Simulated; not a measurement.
The following input was run with an electronic-structure code.

```yaml
crystal:
  lattice:
    - [0.0, 3.5376513919, 3.5376513919]
    - [3.5376513919, 0.0, 3.5376513919]
    - [3.5376513919, 3.5376513919, 0.0]
  atoms:
    - { symbol: Cs, position: [0.0, 0.0, 0.0] }
    - { symbol: Cl, position: [0.5, 0.5, 0.5] }
basis:
  ecutwfc: 500
kpoints:
  mp_grid: { grid: [6, 6, 6] }
hamiltonian:
  xc: r2scan
scf:
  occupations: { method: gaussian, width: 0.02 }
output:
  forces: false
  stress: false
  eigenvalues: true
  eigenstates:
    kpoints:
      - [0.0, 0.5, 0.5]
      - [0.0, 0.511260694, 0.511260694]
      - [0.0, 0.488739306, 0.488739306]
      - [0.011260694, 0.5, 0.511260694]
      - [-0.011260694, 0.5, 0.488739306]
      - [0.011260694, 0.511260694, 0.5]
      - [-0.011260694, 0.488739306, 0.5]
      - [0.007962513, 0.507962513, 0.515925026]
      - [-0.007962513, 0.492037487, 0.484074974]
      - [0.007962513, 0.515925026, 0.507962513]
      - [-0.007962513, 0.484074974, 0.492037487]
      - [0.015925026, 0.507962513, 0.507962513]
      - [-0.015925026, 0.492037487, 0.492037487]
      - [0.01300273, 0.51300273, 0.51300273]
      - [-0.01300273, 0.48699727, 0.48699727]
      - [0.0, 0.0, 0.0]
      - [0.0, 0.011260694, 0.011260694]
      - [0.0, -0.011260694, -0.011260694]
      - [0.011260694, 0.0, 0.011260694]
      - [-0.011260694, 0.0, -0.011260694]
      - [0.011260694, 0.011260694, 0.0]
      - [-0.011260694, -0.011260694, 0.0]
      - [0.007962513, 0.007962513, 0.015925026]
      - [-0.007962513, -0.007962513, -0.015925026]
      - [0.007962513, 0.015925026, 0.007962513]
      - [-0.007962513, -0.015925026, -0.007962513]
      - [0.015925026, 0.007962513, 0.007962513]
      - [-0.015925026, -0.007962513, -0.007962513]
      - [0.01300273, 0.01300273, 0.01300273]
      - [-0.01300273, -0.01300273, -0.01300273]
    e_range: [-6.904159, 6.904159]
checkpoint:
  read: start.run
  write: ck
  compress: false
  write_wavefunctions: false
  write_every: 100000
```

Run as
```bash
dft run input.yaml --threads 1 --pin off --max-ram 2560MiB --backend cpu --events-out ev --progress --plain --runs-dir out
```

These are results of an electronic-structure code, DFT r2SCAN, scalar-relativistic, plane waves, PAW, not measurements.

Abridged output:

```
Pseudopotentials: kind: paw
Pseudopotential: Cs, paw, valence charge 9, recommended cutoff 500 eV (meta_gga)
Pseudopotential: Cl, paw, valence charge 7, recommended cutoff 500 eV (meta_gga)
Functional definition: r2SCAN
Crystal: 2 atoms, lattice volume = 88.547 Å³
Basis set: ecut = 500 eV, 2229 PW (Γ), exchange–correlation on 160×160×160 points (64 copies of the dense FFT grid, shifted against one another)
Bands: 12, of which v1, the nominal top of the filled ones, is band 8 counted from 1 (7 counted from 0)
Symmetry: 48 space group operations
Space group: Fm-3m (ITA 225), of the structure as read, at distance tolerance 4.5e-5 Å
k-points: 16 of 216
Initial density: read from a saved state, or passed on in memory by an earlier SCF of this step, an earlier step, the calling program or the single point that the run made first
Stability of the state it starts from, as read at its close in the unpolarized treatment: not read negative (Ritz values of 1 − χ₀K, real part plus size of imaginary part, from 0.98 to 1.4, by its mixing steps under the symmetry group of the SCF that read it)
Initial wavefunctions: pseudopotential atomic-orbital guess
Functional: x = r2scan, c = r2scan; τ floored in thin density (d = 2e-4 eV/Å³)
SCF iter   1: F=—  HF=-6773.927352 eV  |F-HF|=—  |Δ(HF+E_count)|=         —  Δρ=3.66e-6  dr2=1.70e-8  dr2_τ=1.03e-9  ethr=8.02e-7  ⟨swp⟩=2.8  Hψ=1875  notcnv=0
SCF iter   2: F=—  HF=-6773.927356 eV  |F-HF|=—  |Δ(HF+E_count)|=   3.69e-6  Δρ=1.80e-6  dr2=3.73e-9  dr2_τ=9.05e-10  ethr=1.06e-10  ⟨swp⟩=5.9  Hψ=852  notcnv=0
SCF iter   3: F=-6773.927356 eV  HF=-6773.927356 eV  |F-HF|=9.42e-10  |Δ(HF+E_count)|=  1.25e-10  Δρ=7.91e-7  dr2=3.83e-10  dr2_τ=4.33e-11  ethr=2.33e-11  ⟨swp⟩=1.0  Hψ=508  notcnv=0
SCF 1 converged in 3 iterations: F = -6773.927356 eV  dr2 = 3.83e-10
SCF converged after 3 iterations
Free energy (F): -6773.927356 eV
Harris-Foulkes:  -6773.927356 eV  (|F-HF|=9.42e-10)
Internal energy: -6773.927356 eV  (E = F + TS)
E sigma→0 (E₀):  -6773.927356 eV
Fermi energy:    3.271819 eV
--- Per-component energies (eV) ---
  E_band       = -91.494999
  E_kinetic    = 303.656417
  E_local      = -544.997067  (includes V_loc(G=0)·N_el)
  E_nonlocal   = 57.444976
  E_hartree    = 183.654175
  E_xc         = -267.569647
  E_vxc        = -273.981900  (∫ρ·V_xc dr)
  E_paw        = -5759.785106  (= ΣΔE_a)
  E_vpaw       = -15.032898  (= ΣTr[D̂ρ^β])
  E_aug_tail   = 0.000035  (compensation charges beyond the density's cutoff)
  E_vtau       = 14.106916  (kinetic-family band-sum trace: ∫τ·v_τ [+ j·A + Jᵃ·Aᵃ] dr)
  E_ewald      = -746.244612
  E_core_change = -0.086528  (= ΣΔE_core)
  E_smearing   =  0.000000  (= −TS)
--- Band table (eV; the first three rows and the last of 16) ---
  k-point 0: bands = ["-18.8993", "-11.8265", "-5.2625", "-5.2625", "-5.2625", "0.5566", "0.5566", "0.5566", "5.9738", "8.1342", "8.1342", "8.1342"]
  k-point 1: bands = ["-18.8915", "-11.8397", "-5.2884", "-5.2652", "-5.2652", "0.3928", "0.4760", "0.4760", "6.5196", "7.9629", "8.4326", "8.4326"]
  k-point 2: bands = ["-18.8759", "-11.8662", "-5.3401", "-5.2704", "-5.2704", "0.1119", "0.3227", "0.3227", "7.6225", "8.0830", "9.2227", "9.2227"]
  k-point 15: bands = ["-18.8600", "-11.8438", "-5.5812", "-5.4685", "-5.3189", "0.3016", "0.5402", "0.5493", "7.1413", "8.7011", "9.0962", "10.6617"]
```

The calculation finished and met its thresholds.

It took 11 s on 1 thread of AMD EPYC (Zen 3) (shared host), peak memory 0.52 GiB.

The run starts from the saved density of an earlier one, so iterations and time are fewer than from atoms.